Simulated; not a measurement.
Debugging a dielectric-dependent hybrid calculation of BN, space group F-43m (the DFT code, driven from Python).

`ddh_bn.py`
```python
# -*- coding: utf-8 -*-
"""A hybrid whose exact exchange is one over the dielectric constant of BN."""

import dft as az
from ase import Atoms
import numpy as np


def count_gap(report):
    # lowest empty less highest filled band, counting bands; zero where they overlap
    return max(report.get("gap_by_band_count_ev") or 0.0, 0.0)

atoms = Atoms(
    ["B", "N"],
    scaled_positions=[
        (0.0, 0.0, 0.0),
        (0.25, 0.25, 0.25),
    ],
    cell=[
        (0.0, 1.8075, 1.8075),
        (1.8075, 0.0, 1.8075),
        (1.8075, 1.8075, 0.0),
    ],
    pbc=True,
)
bn = az.Crystal.from_ase(atoms)

model = bn.calculation()
model = model.basis(510)
model = model.occupations("fixed")
model = model.band_table()
semilocal = model.functional("pbe").run().report
hybrid = model.functional(exchange="pbe", correlation="pbe", exact_fraction="inverse_dielectric").run().report
alpha = hybrid["hybrid"]["exact_exchange_fraction"]
print(f"fraction of exact exchange {alpha:.4f}, so eps_inf = {1 / alpha:.2f}")
print(f"gap by band count: {count_gap(semilocal):.3f} eV semilocal, {count_gap(hybrid):.3f} eV hybrid")
```

Running `python ddh_bn.py` prints:
```text
Traceback (most recent call last):
  File "ddh_bn.py", line 32, in <module>
    semilocal = model.functional("pbe").run().report
                ~~~~~~~~~~~~~~~~~~~~~~~~~~~^^
  ...
dft.errors.InputError: no k-points: add .kpoints(mesh), or .kpoints with spacing=, density= or length=, or points= for k-points listed one by one  [kpoints.mp_grid]
```
(Library frames cut from the traceback.)

What is wrong, and how is it mended?

The fault: the k-points aren't stated. Mended:

```diff
--- before
+++ after
@@ -29,2 +29,3 @@
 model = model.basis(510)
+model = model.kpoints(6, 6, 6)
 model = model.occupations("fixed")
```

After the fix:

```console
$ python ddh_bn.py
fraction of exact exchange 0.2171, so eps_inf = 4.61
gap by band count: 4.468 eV semilocal, 6.277 eV hybrid
```

What to keep in mind:
- The k-point mesh is coarse, and energy and stress weren't tested for convergence.
- The structure is a deposited one; some such entries were measured under pressure or heat, so a shift against it needn't be the functional's error alone.
- Levels are Kohn-Sham eigenvalues on this mesh.
- The gaps are those of a coarse mesh; the run finds the dielectric constant of the semilocal functional on meshes of its own.
- The whole script took 11 s on 1 thread of Intel(R) Xeon(R) Processor @ 2.30GHz, with other jobs on the host, peak memory 0.73 GiB.
